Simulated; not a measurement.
HfTe2:

```xyz
3
Lattice="3.9924 0.0000 0.0000 -1.9962 3.4575 0.0000 0.0000 0.0000 7.0324" Properties=species:S:1:pos:R:3 pbc="T T T"
Hf    0.0000    0.0000    0.0000
Te    1.9962    1.1525    5.2933
Te    0.0000    2.3050    1.7391
```

The cell is a database's computed one.

Base run:

```yaml
Program: an electronic-structure code
Functional: PBEsol
Potentials_or_basis: built-in PAW
Cutoff: "420 eV (not typed: the program's choice for these potentials)"
k_mesh: 8 × 8 × 4
Occupations: fermi-dirac, width 0.05 eV
Spin: no spin polarisation
```

Its results: band gap on the k mesh none (metal or under the smearing width); pressure -2.0 GPa; largest force 0.009 eV/Å.

Q: The run is repeated on the same cell with these changes: functional from PBEsol to PBE; k mesh from 8 × 8 × 4 to 5 × 5 × 2. What comes out?

A: Band gap on the k mesh none (metal or under the smearing width); pressure 0.6 GPa; largest force 0.245 eV/Å.

Several settings changed at once, so the effect can't be laid on one alone.

Caveats: some runs use coarse meshes; this functional lacks dispersion, which binds the layers, so the pressure and a relaxed spacing across them are unreliable; spin-orbit coupling is left out, which moves the levels of the heavy elements (some runs); the PAW data sets come from PBE, with cores solved anew for the run's functional, which leaves a small shift of forces and pressure (some runs).

Wall time of the runs with 3 atoms in the input: PBE single point, 1.3 s; PBEsol band structure, 6.6 s. They ran on 2 threads of Intel Xeon at 2.8 GHz (Skylake/Cascade Lake). Launch command: `dft run input.yaml --threads 2 --pin off --max-ram 5120MiB --backend cpu --events-out ev --progress --plain --runs-dir out`. Each time covers all that its run computed. The hosts were shared with other jobs. The program was a development build.
